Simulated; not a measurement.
## SrMoO3 under changes of volume

One of the cells (13.589 Å³/atom); the others are scaled copies at fixed shape and fractional positions:

```
CELL_PARAMETERS angstrom
4.08058 0.00000 0.00000
0.00000 4.08058 0.00000
0.00000 0.00000 4.08058
ATOMIC_POSITIONS crystal
Mo 0.00000 0.00000 0.00000
Sr 0.50000 0.50000 0.50000
O 0.00000 0.00000 0.50000
O 0.00000 0.50000 0.00000
O 0.50000 0.00000 0.00000
```

The cell is a database's computed one.

| Property | Result |
| --- | --- |
| Program | unnamed code |
| Functional | PBE |
| Potentials or basis | built-in PAW |
| Cutoff | 420 eV (not typed: the program's choice for these potentials) |
| k mesh | 7 × 7 × 7 |
| Occupations | fermi-dirac, width 0.05 eV |
| Spin | no spin polarisation |

```csv
volume (Å³/atom),energy over the lowest point (meV/atom),pressure (GPa)
12.774,0.00,0.1
13.046,?,?
13.317,12.15,-6.9
13.589,26.32,-9.8
13.861,45.27,-12.4
14.133,68.23,-14.6
14.405,94.92,-16.7
```

Q: What does the run at 13.046 Å³/atom give?

A: Energy over the lowest point 3.12 meV/atom; pressure -3.6 GPa.

Worked out: A Birch-Murnaghan fit of order 3 (a polynomial in V^(-2/3)) to the other rows has its minimum at 12.77 Å³/atom with B0 = V·E''(V) = 183 GPa and B' = 4.5. It gives 3.15 meV/atom at 13.046 Å³/atom, against the run's 3.12, and -dE/dV = -3.7 GPa, against -3.6.

Energies are extrapolated to zero smearing.

Cost: 7 timed runs behind this (PBE single point; inputs of 5 atoms) took 1.5 to 2.5 s of wall time each (median 1.6 s), on 2 threads of Intel Xeon at 2.7 GHz. Launch command: `dft run input.yaml --threads 2 --pin off --max-ram 5120MiB --backend cpu --events-out ev --progress --plain --runs-dir out`. The hosts were shared with other jobs. The program was a development build.
